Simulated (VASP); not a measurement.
Crystal: ScS.

```
Sc S
1.0
    -0.05094    2.53461    2.61330
     2.60071   -0.05106    2.61343
     2.55098    2.48501   -0.00134
Sc S
1 1
Direct
  0.50000 0.50000 0.50000
  0.00000 0.00000 0.00000
```

The cell isn't the ideal one: cell strained at random at fixed volume.

```yaml
Program: VASP 6.6.1
Task: relaxation of cell and atoms
Functional: BEEF-vdW
Potentials_or_basis: VASP PAW PBE potentials, release 64 (Sc_sv, S)
Cutoff: 600 eV
k_mesh: 9 × 9 × 9
Occupations: tetrahedron
Spin: no spin polarisation
```

At the start: pressure 4.2 GPa; volume 17.23 Å³/atom.

Problem. Where does the relaxation end?

Solution. Over 6 steps the energy falls by 17.7 meV/atom and the volume is 17.90 Å³/atom (+3.9 %); space group Fm-3m (No. 225, to 0.05 Å).

Step by step:
| step | energy change (eV) | largest force (eV/Å) | pressure (GPa) | volume (Å³) |
| --- | --- | --- | --- | --- |
| 1 | 0.0000 | 0.0000 | 4.16 | 34.47 |
| 2 | -0.0243 | 0.0000 | -2.44 | 36.82 |
| 3 | -0.0336 | 0.0000 | -0.18 | 35.87 |
| 4 | -0.0349 | 0.0000 | 0.12 | 35.76 |
| 5 | -0.0352 | 0.0000 | 0.08 | 35.77 |
| 6 | -0.0354 | 0.0000 | 0.01 | 35.80 |

Final structure:
```
Sc S
1.0
    -0.00625    2.61558    2.61563
     2.61610   -0.00546    2.61574
     2.60999    2.61045   -0.00024
Sc S
1 1
Direct
  0.50000 0.50000 0.50000
  0.00000 0.00000 0.00000
```

Caveat: the PAW data sets were made with another functional, which shifts forces and pressure a little; tetrahedron occupations give inexact forces and stress in metals.

Timing: the BEEF-vdW cell relaxation behind this (2 atoms in its input) took 14 min on one MPI rank of Intel Xeon 6975P-C (Granite Rapids). The host was shared with other jobs.
